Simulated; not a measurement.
Cutoff convergence: PbSO3

System: PbSO3, a cell derived from the structure in space group 11 by a strain and random displacements, 10 atoms in the cell.

```
CELL_PARAMETERS angstrom
4.33824 0.05697 -0.04510
0.06744 5.21640 0.01642
-1.78648 -0.00372 6.08929
ATOMIC_POSITIONS crystal
Pb 0.11642 0.09445 0.35108
Pb 0.82976 0.60080 0.78471
S 0.55740 0.59916 0.22962
S 0.38887 0.07559 0.88446
O 0.20063 0.60409 0.20357
O 0.73419 0.09283 0.91543
O 0.65825 0.37806 0.38821
O 0.26001 0.87211 0.74046
O 0.25811 0.32917 0.73589
O 0.67917 0.81595 0.38468
```

All numbers below come from r²SCAN, plane waves, PAW datasets (generated soft set 1).

k-mesh 3×2×2 Γ-centred; Fermi–Dirac smearing of 0.15 eV; no spin polarisation; no spin–orbit coupling.

```json
{"cutoff (eV)": "275", "E − E(top) (meV/atom)": "455.3", "pressure at fixed basis (GPa)": "-17.68", "corrected pressure (GPa)": "14.67", "rms force change (meV/Å)": "301.6"}
{"cutoff (eV)": "300", "E − E(top) (meV/atom)": "195.3", "pressure at fixed basis (GPa)": "-1.99", "corrected pressure (GPa)": "13.67", "rms force change (meV/Å)": "164.9"}
{"cutoff (eV)": "325", "E − E(top) (meV/atom)": "82.1", "pressure at fixed basis (GPa)": "5.96", "corrected pressure (GPa)": "13.26", "rms force change (meV/Å)": "71.5"}
{"cutoff (eV)": "350", "E − E(top) (meV/atom)": "34.5", "pressure at fixed basis (GPa)": "9.85", "corrected pressure (GPa)": "13.11", "rms force change (meV/Å)": "29.0"}
{"cutoff (eV)": "375", "E − E(top) (meV/atom)": "15.1", "pressure at fixed basis (GPa)": "11.71", "corrected pressure (GPa)": "13.08", "rms force change (meV/Å)": "14.4"}
{"cutoff (eV)": "400", "E − E(top) (meV/atom)": "7.7", "pressure at fixed basis (GPa)": "12.55", "corrected pressure (GPa)": "13.07", "rms force change (meV/Å)": "9.4"}
{"cutoff (eV)": "425", "E − E(top) (meV/atom)": "5.0", "pressure at fixed basis (GPa)": "12.87", "corrected pressure (GPa)": "13.07", "rms force change (meV/Å)": "8.1"}
{"cutoff (eV)": "450", "E − E(top) (meV/atom)": "4.1", "pressure at fixed basis (GPa)": "12.97", "corrected pressure (GPa)": "13.06", "rms force change (meV/Å)": "7.3"}
{"cutoff (eV)": "500", "E − E(top) (meV/atom)": "3.0", "pressure at fixed basis (GPa)": "12.96", "corrected pressure (GPa)": "13.05", "rms force change (meV/Å)": "5.4"}
{"cutoff (eV)": "560", "E − E(top) (meV/atom)": "1.7", "pressure at fixed basis (GPa)": "12.94", "corrected pressure (GPa)": "13.03", "rms force change (meV/Å)": "2.8"}
{"cutoff (eV)": "640", "E − E(top) (meV/atom)": "0.5", "pressure at fixed basis (GPa)": "12.98", "corrected pressure (GPa)": "13.02", "rms force change (meV/Å)": "1.1"}
{"cutoff (eV)": "750", "E − E(top) (meV/atom)": "0.0", "pressure at fixed basis (GPa)": "13.00", "corrected pressure (GPa)": "13.02", "rms force change (meV/Å)": "0.0"}
```

Against the 750 eV run, total energies lie within 1 meV/atom from 640 eV on. Forces lie within 20 meV/Å (rms) from 375 eV on. The pressure at a fixed basis moves by -30.68 GPa at 275 eV.

The k-mesh is coarse, so these values belong to this mesh and can lie far from the converged ones. Spin–orbit coupling is left out, which matters for 6p elements such as Tl, Pb and Bi.
